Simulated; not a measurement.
Crystal: Te2Pd (Merenskyite).

```
Te Pd
1.0
     4.03650    0.00000    0.00000
    -2.01825    3.49571    0.00000
     0.00000    0.00000    5.12620
Te Pd
2 1
Direct
  0.66667 0.33333 0.75000
  0.33333 0.66667 0.25000
  0.00000 0.00000 0.00000
```

| Property | Result |
| --- | --- |
| Program | unnamed code |
| Task | relaxation of cell and atoms |
| Functional | PBE |
| Potentials or basis | built-in PAW |
| Cutoff | 420 eV (not typed: the program's choice for these potentials) |
| k mesh | 8 × 8 × 5 |
| Occupations | fermi-dirac, width 0.05 eV |
| Spin | no spin polarisation |

At the start: volume 24.11 Å³/atom.

**Question.** Where does the relaxation end?

**Answer.** It ends after 5 steps and the volume is 25.33 Å³/atom (+5.0 %); space group P-3m1 (No. 164, to 0.05 Å).

The path:
| step | energy change (eV) | largest force (eV/Å) | volume (Å³) |
| --- | --- | --- | --- |
| 1 | 0.0000 | 0.9428 | 72.33 |
| 2 | -0.1226 | 0.1069 | 77.33 |
| 3 | -0.1282 | 0.0133 | 76.06 |
| 4 | -0.1282 | 0.0068 | 75.98 |
| 5 | -0.1290 | 0.0067 | 75.98 |

Final structure:
```cif
data_structure
_symmetry_space_group_name_H-M 'P 1'
_symmetry_Int_Tables_number 1
_cell_length_a 4.1018
_cell_length_b 4.1018
_cell_length_c 5.2144
_cell_angle_alpha 90.000
_cell_angle_beta 90.000
_cell_angle_gamma 120.000
_cell_volume 75.98
loop_
_atom_site_label
_atom_site_type_symbol
_atom_site_fract_x
_atom_site_fract_y
_atom_site_fract_z
_atom_site_occupancy
Te1 Te 0.66667 0.33333 0.73755 1
Te2 Te 0.33333 0.66667 0.26245 1
Pd1 Pd 0.00000 0.00000 0.00000 1
```

Caveat: the plane-wave basis is chosen anew once the cell has moved, so the energies of steps on either side of that aren't comparable.

Time and hardware: the PBE cell relaxation behind this (3 atoms in its input) took 15 s of wall time on 2 threads of Arm Neoverse V1, with a peak memory of 0.41 GiB. Launch command: `dft run input.yaml --threads 2 --pin off --max-ram 5120MiB --backend cpu --events-out ev --progress --plain --runs-dir out`. The host was shared, so the time is rough. The program was a development build.
